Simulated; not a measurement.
The system is Ag3Au.

```xyz
4
Lattice="-2.0595 2.0595 4.0976 2.0595 -2.0595 4.0976 2.0595 2.0595 -4.0976" Properties=species:S:1:pos:R:3 pbc="T T T"
Au    0.0000    0.0000    0.0000
Ag    0.0000    0.0000    4.0976
Ag    2.0595    0.0000    2.0488
Ag    0.0000    2.0595    2.0488
```

The cell comes from a database or a generator and needn't be the stable form of this composition.

Program: an electronic-structure code. Alike in all runs: potentials or basis all-electron LAPW, scalar-relativistic; no spin polarisation; cell as given; k mesh 9 × 9 × 9; smearing fermi-dirac 0.05 eV.

Question: Order these runs on this cell by their pressure, lowest first.
A. level LDA; cutoff (eV) 223; basis error allowed 0.002 eV/atom
B. level r2SCAN; cutoff (eV) 223; basis error allowed 0.002 eV/atom
C. level PBEsol; cutoff (eV) 241; basis error allowed 0.001 eV/atom

Answer: A (-9.3 GPa), C (-4.7 GPa), B (-0.4 GPa).

Not every run made on this cell is shown here.

Timing: 3 timed runs behind this (inputs of 4 atoms) took 57 to 75 s of wall time each, on 2 threads of AMD EPYC 7R43 (Zen 3) or Arm Neoverse V1. The hosts were shared, so the times are rough. The program was a development build.
